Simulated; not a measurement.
TiAu:

```
Au Ti
1.0
     4.61507    0.00000    0.00000
     0.00000    2.95519    0.00000
     0.00000    0.00000    4.94751
Au Ti
2 2
Direct
  0.75000 0.50000 0.67589
  0.25000 0.50000 0.32411
  0.75000 0.00000 0.17981
  0.25000 0.00000 0.82019
```

The cell is a database's computed one.

Base run:

* Program: an electronic-structure code
* Functional: BLYP
* Potentials or basis: built-in PAW
* Cutoff: 420 eV (not typed: the program's choice for these potentials)
* k mesh: 6 × 9 × 6
* Occupations: fermi-dirac, width 0.05 eV
* Spin: no spin polarisation

Its results: band gap on the k mesh none (metal or under the smearing width); pressure 7.7 GPa; largest force 0.340 eV/Å.

Question: After a change of settings the same cell gave: band gap on the k mesh none (metal or under the smearing width); pressure -2.5 GPa; largest force 0.361 eV/Å. Which change was it?
A. functional from BLYP to revPBE
B. functional from BLYP to r2SCAN; cutoff from 420 eV (not typed: the program's choice for these potentials) to 500 eV (not typed: the program's choice for these potentials)
C. functional from BLYP to PBE; occupations from fermi-dirac, width 0.05 eV to gaussian, width 0.013 eV

Answer: B.

Caveats: spin-orbit coupling is left out, which moves the levels of the heavy elements; the PAW data sets come from PBE, with cores solved anew for the run's functional, which leaves a small shift of forces and pressure.

Wall time of the runs with 4 atoms in the input: PBE single point (4 runs), 1.4 to 2 s each; BLYP band structure, 3.7 s; revPBE band structure, 4.5 s; r2SCAN band structure, 6.8 s. They ran on 2 threads of AMD EPYC 9R45 (Zen 5). This isn't a like-for-like benchmark. The hosts were shared with other jobs. The program was a development build.
